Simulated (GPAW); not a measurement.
# SrGeO3 (Pm-3m) in GPAW: single point with LDA

Aim: the single point of SrGeO3 with LDA.

Everything below comes from runs of GPAW 26.7.0. Logs are shortened: lines on timing, memory, paths and dates and some standing lists are left out, and cuts for length are marked. The log counts tension as positive stress, the text compression.

## 1. Starting point

It takes space group Pm-3m (No. 221, cubic). Conventional cell: a = 3.857 Å, b = 3.857 Å, c = 3.857 Å, α = 90.00°, β = 90.00°, γ = 90.00°. Around Sr (site symmetry m-3m) lie 12 O at 2.73 Å. Ge (site symmetry m-3m) is surrounded by 6 O at 1.93 Å. O (site symmetry 4/mmm) is surrounded by 2 Ge at 1.93 Å.

The cell comes from a database or a generator and needn't be the stable form of this composition.

## 2. Single point, LDA

Contents of run.py:

```python
from ase.dft.bandgap import bandgap
from ase.io import read, write
from ase.units import GPa
from gpaw import GPAW, PW

atoms = read('SrGeO3.xyz')

calc = GPAW(mode=PW(800),
            xc='LDA',
            kpts={'size': (7, 7, 7), 'gamma': True},
            occupations={'name': 'methfessel-paxton', 'order': 0, 'width': 0.1},
            nbands=29,
            convergence={'density': 1e-05, 'energy': 1e-05},
            maxiter=150,
            txt='gpaw.txt')
atoms.calc = calc
energy = atoms.get_potential_energy()
forces = atoms.get_forces()
stress = atoms.get_stress()
calc.write('gs.gpw')
write('result.traj', atoms)
print(f'Energy: {energy:.6f} eV')
print('Forces (eV/A):')
print(forces.round(4))
print('Stress (GPa):', (stress / GPa).round(3))
print('Fermi level:', round(calc.get_fermi_level(), 4), 'eV')
print(f'Gap: {bandgap(calc)[0]:.4f} eV, direct: {bandgap(calc, direct=True)[0]:.4f} eV')
```

Contents of SrGeO3.xyz:

```xyz
5
Lattice="3.8568100000 0.0000000000 0.0000000000 0.0000000000 3.8568100000 0.0000000000 0.0000000000 0.0000000000 3.8568100000" Properties=species:S:1:pos:R:3 pbc="T T T"
Sr     0.0000000000      0.0000000000      0.0000000000
Ge     1.9284050000      1.9284050000      1.9284050000
O      0.0000000000      1.9284050000      1.9284050000
O      1.9284050000      0.0000000000      1.9284050000
O      1.9284050000      1.9284050000      0.0000000000
```

Potentials or basis: the program's PAW data sets (release 1.2.1) made for this functional, pw.

Started as:

```
$ OMP_NUM_THREADS=1 python run.py
```

gpaw.txt:

```text
__  _  _
 | _ |_)|_||  |
 |__||  | ||/\| - 26.7.0

Input parameters:
  mode=PW(ecut=800.0),
  convergence={'density': 1e-05, 'energy': 1e-05},
  kpts=MonkhorstPack(size=(7, 7, 7), gamma=True),
  maxiter=150,
  nbands=29,
  occupations=Occupations(name='methfessel-paxton', order=0, width=0.1),
  xc=XC(name='LDA')

Diagonalizing LCAO Hamiltonian
Converting LCAO to pw mode
   .--------.
  /|        |
 * |        |
 |O|   Ge   |
 | |        |
 | .-O------.
 |/    O   /
 Sr-------*

Atoms  # Å, Bohr magnetons
|   | symbol |        x |        y |        z |    initial magnetic moments |
|---|--------|----------|----------|----------|-----------------------------|
| 0 |     Sr | 0.000000 | 0.000000 | 0.000000 | ( 0.0000,  0.0000,  0.0000) |
| 1 |     Ge | 1.928405 | 1.928405 | 1.928405 | ( 0.0000,  0.0000,  0.0000) |
| 2 |      O | 0.000000 | 1.928405 | 1.928405 | ( 0.0000,  0.0000,  0.0000) |
| 3 |      O | 1.928405 | 0.000000 | 1.928405 | ( 0.0000,  0.0000,  0.0000) |
| 4 |      O | 1.928405 | 1.928405 | 0.000000 | ( 0.0000,  0.0000,  0.0000) |

Unit cell  # Å
| periodic |        x |        y |        z |  lengths |    angles |
|----------|----------|----------|----------|----------|-----------|
|      yes | 3.856810 | 0.000000 | 0.000000 | 3.856810 | 90.000000 |
|      yes | 0.000000 | 3.856810 | 0.000000 | 3.856810 | 90.000000 |
|      yes | 0.000000 | 0.000000 | 3.856810 | 3.856810 | 90.000000 |

Number of symmetries: 48
Symmetry operations  # r_c * U_cc + t_c -> r_c
|    | kind |            matrix            |
|----|------|------------------------------|
|  0 |  E   |  1, 0, 0,  0, 1, 0,  0, 0, 1 |
|  1 |  σ   |  1, 0, 0,  0, 1, 0,  0, 0,-1 |
|  2 |  σ   |  1, 0, 0,  0, 0, 1,  0, 1, 0 |
|  3 |  C4  |  1, 0, 0,  0, 0, 1,  0,-1, 0 |
|  4 |  C4  |  1, 0, 0,  0, 0,-1,  0, 1, 0 |
|  5 |  σ   |  1, 0, 0,  0, 0,-1,  0,-1, 0 |
|  6 |  σ   |  1, 0, 0,  0,-1, 0,  0, 0, 1 |
|  7 |  C2  |  1, 0, 0,  0,-1, 0,  0, 0,-1 |
|  8 |  σ   |  0, 1, 0,  1, 0, 0,  0, 0, 1 |
|  9 |  C2  |  0, 1, 0,  1, 0, 0,  0, 0,-1 |
| 10 |  C3  |  0, 1, 0,  0, 0, 1,  1, 0, 0 |
| 11 |  S6  |  0, 1, 0,  0, 0, 1, -1, 0, 0 |
| 12 |  S6  |  0, 1, 0,  0, 0,-1,  1, 0, 0 |
| 13 |  C3  |  0, 1, 0,  0, 0,-1, -1, 0, 0 |
| 14 |  C4  |  0, 1, 0, -1, 0, 0,  0, 0, 1 |
| 15 |  S4  |  0, 1, 0, -1, 0, 0,  0, 0,-1 |
| 16 |  C3  |  0, 0, 1,  1, 0, 0,  0, 1, 0 |
| 17 |  S6  |  0, 0, 1,  1, 0, 0,  0,-1, 0 |
| 18 |  σ   |  0, 0, 1,  0, 1, 0,  1, 0, 0 |
| 19 |  C4  |  0, 0, 1,  0, 1, 0, -1, 0, 0 |
| 20 |  C2  |  0, 0, 1,  0,-1, 0,  1, 0, 0 |
| 21 |  S4  |  0, 0, 1,  0,-1, 0, -1, 0, 0 |
| 22 |  S6  |  0, 0, 1, -1, 0, 0,  0, 1, 0 |
| 23 |  C3  |  0, 0, 1, -1, 0, 0,  0,-1, 0 |
| 24 |  S6  |  0, 0,-1,  1, 0, 0,  0, 1, 0 |
| 25 |  C3  |  0, 0,-1,  1, 0, 0,  0,-1, 0 |
| 26 |  C4  |  0, 0,-1,  0, 1, 0,  1, 0, 0 |
| 27 |  σ   |  0, 0,-1,  0, 1, 0, -1, 0, 0 |
| 28 |  S4  |  0, 0,-1,  0,-1, 0,  1, 0, 0 |
| 29 |  C2  |  0, 0,-1,  0,-1, 0, -1, 0, 0 |
| 30 |  C3  |  0, 0,-1, -1, 0, 0,  0, 1, 0 |
| 31 |  S6  |  0, 0,-1, -1, 0, 0,  0,-1, 0 |
| 32 |  C4  |  0,-1, 0,  1, 0, 0,  0, 0, 1 |
| 33 |  S4  |  0,-1, 0,  1, 0, 0,  0, 0,-1 |
| 34 |  S6  |  0,-1, 0,  0, 0, 1,  1, 0, 0 |
| 35 |  C3  |  0,-1, 0,  0, 0, 1, -1, 0, 0 |
| 36 |  C3  |  0,-1, 0,  0, 0,-1,  1, 0, 0 |
| 37 |  S6  |  0,-1, 0,  0, 0,-1, -1, 0, 0 |
| 38 |  σ   |  0,-1, 0, -1, 0, 0,  0, 0, 1 |
| 39 |  C2  |  0,-1, 0, -1, 0, 0,  0, 0,-1 |
| 40 |  σ   | -1, 0, 0,  0, 1, 0,  0, 0, 1 |
| 41 |  C2  | -1, 0, 0,  0, 1, 0,  0, 0,-1 |
| 42 |  C2  | -1, 0, 0,  0, 0, 1,  0, 1, 0 |
| 43 |  S4  | -1, 0, 0,  0, 0, 1,  0,-1, 0 |
| 44 |  S4  | -1, 0, 0,  0, 0,-1,  0, 1, 0 |
| 45 |  C2  | -1, 0, 0,  0, 0,-1,  0,-1, 0 |
| 46 |  C2  | -1, 0, 0,  0,-1, 0,  0, 0, 1 |
| 47 |  i   | -1, 0, 0,  0,-1, 0,  0, 0,-1 |

BZ-sampling:
  Number of BZ points: 343
  Number of IBZ points: 20

  Monkhorst-Pack size: [7, 7, 7]
  Monkhorst-Pack shift: [0, 0, 0]

K-points  # in reciprocal-cell coordinates
|     |                                coordinates |     weight |
|-----|--------------------------------------------|------------|
|   0 | (  0.00000000,   0.00000000,   0.00000000) | 0.00291545 |
|   1 | (  0.14285714,   0.00000000,   0.00000000) | 0.01749271 |
|   2 | (  0.14285714,   0.14285714,   0.00000000) | 0.03498542 |
|   3 | (  0.14285714,   0.14285714,   0.14285714) | 0.02332362 |
|   4 | (  0.28571429,   0.00000000,   0.00000000) | 0.01749271 |
|   5 | (  0.28571429,   0.14285714,   0.00000000) | 0.06997085 |
|   6 | (  0.28571429,   0.14285714,   0.14285714) | 0.06997085 |
|   7 | (  0.28571429,   0.28571429,   0.00000000) | 0.03498542 |
|   8 | (  0.28571429,   0.28571429,   0.14285714) | 0.06997085 |
|   9 | (  0.28571429,   0.28571429,   0.28571429) | 0.02332362 |
| ... |                                            |            |
|  19 | (  0.42857143,   0.42857143,   0.42857143) | 0.02332362 |

Plane wave coefficients: 2968
Cutoff: 800.0 eV

Spin-components: 1 (collinear spins)
Bands:           29
Projectors:      25
Spin-degeneracy: 2
Datatype:        complex128

Parallelization:
  kpt:    1
  domain: 1
  band:   1

Density:
  Valence electrons: 32.0
  Components: 1
  Grid points: [27 27 27]
  Charge: 0.0  # |e|

Potential:
  Grid points: [27 27 27]

species:
  Sr:
    name:    Strontium
    Z:       38.0
    valence: 10
    core:    28
    charge:  0.0  # [|e|]
    compensation charges:
      type: gauss
      rc: 0.40  # [Å]
      lmax: 2
    cutoffs:
      filter: 2.39  # [Å]
      core: 1.85  # [Å]
    projectors
    | kind |    occ | energy [eV] | rcut [Å] |
    |------|--------|-------------|----------|
    |   4s |  2.000 |     -40.901 |    1.291 |
    |   5s |  2.000 |      -3.641 |    1.291 |
    |   4p |  6.000 |     -22.864 |    1.291 |
    |    p |        |       4.348 |    1.291 |
    |    d |        |       0.000 |    1.254 |

    Using partial waves for Sr as LCAO basis

  Ge:
    name:    Germanium
    Z:       32.0
    valence: 4
    core:    28
    charge:  0.0  # [|e|]
    compensation charges:
      type: gauss
      rc: 0.32  # [Å]
      lmax: 2
    cutoffs:
      filter: 1.77  # [Å]
      core: 3.42  # [Å]
    projectors
    | kind |    occ | energy [eV] | rcut [Å] |
    |------|--------|-------------|----------|
    |   4s |  2.000 |     -11.940 |    1.005 |
    |   4p |  2.000 |      -4.047 |    1.005 |
    |    s |        |      15.272 |    1.005 |
    |    p |        |      23.164 |    1.005 |
    |    d |        |       0.000 |    1.005 |

    Using partial waves for Ge as LCAO basis

  O:
    name:    Oxygen
    Z:       8.0
    valence: 6
    core:    2
    charge:  0.0  # [|e|]
    compensation charges:
      type: gauss
      rc: 0.21  # [Å]
      lmax: 2
    cutoffs:
      filter: 1.17  # [Å]
      core: 0.83  # [Å]
    projectors
    | kind |    occ | energy [eV] | rcut [Å] |
    |------|--------|-------------|----------|
    |   2s |  2.000 |     -23.752 |    0.688 |
    |   2p |  4.000 |      -9.195 |    0.598 |
    |    s |        |       3.459 |    0.688 |
    |    p |        |      18.016 |    0.598 |
    |    d |        |       0.000 |    0.619 |

    Using partial waves for O as LCAO basis

Reference energy: -149498.276983  # eV

eigensolver:
  PPCG
  Converge bands: occupied
  niter=2

density mixing:
  MSR1-Mixer
  Pratt-step length: 0.05
  Maximum mixing coefficient: 0.75
  Old densities: 10
  SVD Regularization: 0.005
  Good broyden scale: 1.0
  Trust region scale: 1.0
  Backstep threshold: 4.0
  History deletion threshold: 6.0
  Fourier metric: weight=20.0, sigma=0.015

occupation numbers:
  Methfessel-Paxton:
    width: 0.1000  # eV
    order: 0

poisson solver:
  ecut: 6400.0  # eV

xc functional:
  name: None

convergence criteria:
- Maximum integral of absolute [dens]ity change: 1e-05 electrons / valence electron
- Maximum [total energy] change in last 3 cyles: 1e-05 eV / valence electron
- Maximum integral of absolute [eigenst]ate change: 4e-08 eV^2 / valence electron
maximum number of iterations: 150

SCF iterations
|iter     | |      energy | eigst |  dens |
|---------|-|-------------|-------|-------|
|iter:   1| |  -40.527239 | +0.31 |       |
|iter:   2| |  -39.595659 | -1.90 | -0.86 |
|iter:   3| |  -36.854281 | -1.11 | -0.91 |
|iter:   4| |  -36.817508 | -3.16 | -1.51 |
|iter:   5| |  -36.810478 | -3.69 | -1.80 |
|iter:   6| |  -36.810337 | -5.07 | -2.68 |
|iter:   7| |  -36.810338c| -6.74 | -3.44 |
|iter:   8| |  -36.810337c| -7.92c| -4.00 |
|iter:   9| |  -36.810337c| -8.25c| -4.87 |
|iter:  10| |  -36.810337c| -9.65c| -5.72c|

Converged in 10 steps
Energy contributions relative to reference atoms: (reference = -149498.276983)

Energy contributions:
  Kinetic:          28.566964
  Coulomb:         -24.279004
  Zero:              0.397079
  External:          0.000000
  Xc:              -41.494918
  Entropy:          -0.000918
  Spinorbit:         0.000000
  ----------------------------
  Free energy:     -36.810797
  Extrapolated:    -36.810337

dipole moment: (-25.877845, -25.877845, -25.877845)  # |e|*Ang

Fermi level: 6.756
Eigenvalues  # (at kpt = [0.000, 0.000, 0.000])
| band index |      eig [eV] | occ [0-2] |
|------------|---------------|-----------|
|          0 |       -25.497 |     2.000 |
|        ... |               |           |
|          9 |         0.645 |     2.000 |
|         10 |         5.481 |     2.000 |
|         11 |         5.481 |     2.000 |
|         12 |         5.481 |     2.000 |
|         13 |         5.963 |     2.000 |
|         14 |         5.963 |     2.000 |
[... 8 lines left out ...]
|         23 |        20.484 |     0.000 |
|         24 |        20.484 |     0.000 |
|        ... |               |           |
|         28 |        22.564 |     0.000 |

No gap
No difference between direct/indirect transitions

Forces  # eV/Ang
|        x |        y |        z |
|----------|----------|----------|
| -0.00000 | -0.00000 | -0.00000 |  # Sr   0
|  0.00000 |  0.00000 |  0.00000 |  # Ge   1
|  0.00000 | -0.00000 |  0.00000 |  # O    2
|  0.00000 |  0.00000 |  0.00000 |  # O    3
|  0.00000 |  0.00000 |  0.00000 |  # O    4

Stress tensor  # eV/Ang^3
|         x |         y |        z |
|-----------|-----------|----------|
|  0.069009 | -0.000000 | 0.000000 |
| -0.000000 |  0.069009 | 0.000000 |
|  0.000000 |  0.000000 | 0.069009 |

# Writing to gs.gpw (mode='')
```

Run time: 33 s. Hardware: 1 thread of Arm Neoverse V1, shared host; peak memory 0.2 GiB.

What came out:

- Free energy: -36.8108 eV
- Pressure: -11.1 GPa
- Band gap on the k mesh: none (metal or under the smearing width)
